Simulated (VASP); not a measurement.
Input of a VASP 6.6.1 run:

INCAR

```
PREC     = Accurate       # precision mode
ENCUT    = 520            # plane-wave cutoff, eV
EDIFF    = 1E-7           # SCF threshold, eV
ISMEAR   = 0              # smearing method
SIGMA    = 0.03           # smearing width, eV
LREAL    = False          # projectors in reciprocal space
LASPH    = True           # aspherical terms in the spheres
NELM     = 80             # most SCF steps
ALGO     = Normal         # electronic algorithm
ISIF     = 2              # what is computed and relaxed
LWAVE    = False          # write WAVECAR
LCHARG   = False          # write CHGCAR
GGA      = PE             # functional
NBANDS   = 34             # bands
ICORELEVEL= 1            
KPAR     = 2
```

File KPOINTS:

```
Automatic mesh
0
Gamma
  6 6 5
```

The input POSCAR:

```
SiO2                                    
1.0
    5.0126011210     -0.0000000000     -0.0000000000
   -2.5063005605      4.3410399098      0.0000000000
    0.0000000000      0.0000000000      5.5010919850
  Si              O             
     3     6
Direct
     0.5247645129087450    1.0000000000000000    0.3333333300000021
     1.0000000000000000    0.5247645129087450    0.6666666699999979
     0.4752354870912550    0.4752354870912550    0.0000000000000000
     0.1565689035629117    0.4145337160876322    0.8736397805282673
     0.5854662839123608    0.7420351874752723    0.2069731105282624
     0.2579648125247276    0.8434310964370882    0.5403064505282652
     0.4145337160876393    0.1565689035629117    0.1263602194717325
     0.7420351874752794    0.5854662839123679    0.7930268894717306
     0.8434310964370882    0.2579648125247276    0.4596935494717346
```

File KPOINTS_OPT:

```
explicit points
186
Reciprocal
 0.0000000000  0.0000000000  0.0000000000 1
 0.0263157895  0.0000000000  0.0000000000 1
 0.0526315789  0.0000000000  0.0000000000 1
 0.0789473684  0.0000000000  0.0000000000 1
 0.1052631579  0.0000000000  0.0000000000 1
 0.1315789474  0.0000000000  0.0000000000 1
[... 178 lines left out ...]
 0.5000000000  0.0000000000  0.5000000000 1
 0.5000000000  0.0000000000  0.0000000000 1
```

Potentials or basis: VASP PAW PBE potentials, release 64 (Si, O).

The run is started by

```sh
$ cat potpaw_PBE.64/Si/POTCAR potpaw_PBE.64/O/POTCAR > POTCAR
$ mpirun -np 2 vasp_std > vasp.out
```

Problem. Predict the pressure.

Solution. 0.3 GPa.

Problem. What does it give for the largest force?

Solution. 0.006 eV/Å.

Levels at the corners of the path, in eV from the valence-band top:
```tsv
point	band 20	band 21	band 22	band 23	band 24	band 25	band 26	band 27	band 28	band 29
Γ	-0.95	-0.95	-0.53	-0.33	-0.33	5.69	9.09	9.09	9.37	9.37
M	-1.07	-1.02	-0.79	-0.26	-0.02	7.86	8.64	9.44	9.51	10.15
M	-1.07	-1.02	-0.79	-0.26	-0.02	7.86	8.64	9.44	9.51	10.15
K	-1.23	-1.23	-0.42	-0.42	0.00	8.57	8.57	9.09	9.95	10.23
K	-1.23	-1.23	-0.42	-0.42	0.00	8.57	8.57	9.09	9.95	10.23
Γ	-0.95	-0.95	-0.53	-0.33	-0.33	5.69	9.09	9.09	9.37	9.37
Γ	-0.95	-0.95	-0.53	-0.33	-0.33	5.69	9.09	9.09	9.37	9.37
A	-1.54	-1.14	-0.14	-0.14	-0.12	7.60	7.60	8.81	9.55	9.55
A	-1.54	-1.14	-0.14	-0.14	-0.12	7.60	7.60	8.81	9.55	9.55
L	-1.14	-0.85	-0.77	-0.60	-0.20	8.40	8.97	9.42	9.59	9.97
L	-1.14	-0.85	-0.77	-0.60	-0.20	8.40	8.97	9.42	9.59	9.97
H	-0.91	-0.91	-0.76	-0.57	-0.57	8.42	9.56	9.56	9.81	9.81
H	-0.91	-0.91	-0.76	-0.57	-0.57	8.42	9.56	9.56	9.81	9.81
A	-1.54	-1.14	-0.14	-0.14	-0.12	7.60	7.60	8.81	9.55	9.55
L	-1.14	-0.85	-0.77	-0.60	-0.20	8.40	8.97	9.42	9.59	9.97
M	-1.07	-1.02	-0.79	-0.26	-0.02	7.86	8.64	9.44	9.51	10.15
K	-1.23	-1.23	-0.42	-0.42	0.00	8.57	8.57	9.09	9.95	10.23
H	-0.91	-0.91	-0.76	-0.57	-0.57	8.42	9.56	9.56	9.81	9.81
```

Time and hardware: the PBE band structure behind this (9 atoms in its input) took 3 min (wall time) on 2 MPI ranks of Intel Xeon 6975P-C (Granite Rapids). The host was shared with other jobs, which can slow a run.
